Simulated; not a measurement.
The cell is a 6-atom cell of SiS2 started from a crystallographic database; cell and atoms were relaxed with r2SCAN. Space group I-42d (No. 122), tetragonal; a = 5.557 Å, c = 8.691 Å in the conventional setting, 22.36 Å³ an atom. Si has 4 S at 2.14 Å; S has 2 Si at 2.14 Å.

```
Si S
1.0
    -2.77854    2.77854    4.34530
     2.77854   -2.77854    4.34530
     2.77854    2.77854   -4.34530
Si S
2 4
Direct
  0.00000 0.00000 0.00000
  0.75000 0.25000 0.50000
  0.37500 0.34251 0.46751
  0.65749 0.12500 0.03249
  0.87500 0.90749 0.53249
  0.09251 0.62500 0.96751
```

The questions ask for values computed with an electronic-structure code on this geometry. The values are computed, spin-unpolarised, and not measurements.

Task: Is there a gap with PBE, and of what kind?

Result: PBE gives an indirect gap of 3.19 eV, from S₀–Γ (0.05 of the way from S₀) to Γ; the least direct gap is 3.31 eV at M–S (0.80 of the way from M).

Task: How does the gap change from PBE to r2SCAN (6×6×6)?

Result: With r2SCAN the valence top lies at S₀–Γ (0.04 of the way from S₀) and the conduction bottom at Γ, 3.54 eV higher; the smallest vertical gap, at Γ, is 3.70 eV. The gap differs by +0.35 eV from PBE's.

Task: What does HSE06 give for the gap (4×4×4 mesh)?

Result: HSE06 gives an indirect gap of 4.20 eV, from S₀–Γ (0.04 of the way from S₀) to Γ; the least direct gap is 4.33 eV at Γ. The gap differs by +1.01 eV from PBE's.

Task: How does the gap change from PBE to PBE0 (4×4×4)?

Result: The PBE0 gap is indirect, 4.93 eV (S₀–Γ (0.04 of the way from S₀) to Γ), below the direct gap of 5.05 eV at Γ. The gap differs by +1.74 eV from PBE's.

Task: How does the gap change from PBE to r2SCAN0 (4×4×4)?

Result: r2SCAN0 gives an indirect gap of 5.12 eV, from S₀–Γ (0.04 of the way from S₀) to Γ; the least direct gap is 5.25 eV at Γ. The gap differs by +1.93 eV from PBE's.

Task: Order these levels by the gap that they give, smallest first.
A. PBE0
B. HSE06
C. PBE
D. DDH-PBE0
E. r2SCAN
F. r2SCAN0
G. LDA

Result: G (2.99 eV), C (3.19 eV), E (3.54 eV), B (4.20 eV), D (4.53 eV), A (4.93 eV), F (5.12 eV).

Task: How strongly does the crystal screen a field with clamped ions (PBE)?

Result: ε∞: 5.12 along x and y, 5.29 along z. Born charges, averaged over directions: Si +2.99, S -1.50 e.

Task: What do these levels agree on?

Result: r2SCAN covers 34 % of the step from PBE to HSE06. Among these functionals the gap stays indirect.

Where an edge lies off the special points, it is a point of the mesh or the k point where a search put PBE's edge or least direct gap, reused for the other functionals, whose own edges may lie a little apart.

The meshes of the hybrids are coarse, so their gaps aren't converged to the digits shown.

Timing: 10 timed runs behind this (inputs of 6 atoms) took 5.6 s to 3.6 min of wall time each (median 55 s), on 2 threads of AMD EPYC 7R13 (Zen 3), plus one NVIDIA H100 GPU for 4 of the runs. Of these: LDA single point, 5.6 s on 2 threads; PBE band structure, 9.7 s on 2 threads; PBE relaxation, 22 s on 2 threads; r2SCAN relaxation, 41 s on 2 threads; HSE06 single point, 1.7 min on one NVIDIA H100 GPU, with 2 threads; PBE0 single point, 2.3 min on one NVIDIA H100 GPU, with 2 threads. The times give a sense of scale, and aren't a controlled comparison. The hosts were shared with other jobs. The program was a development build.
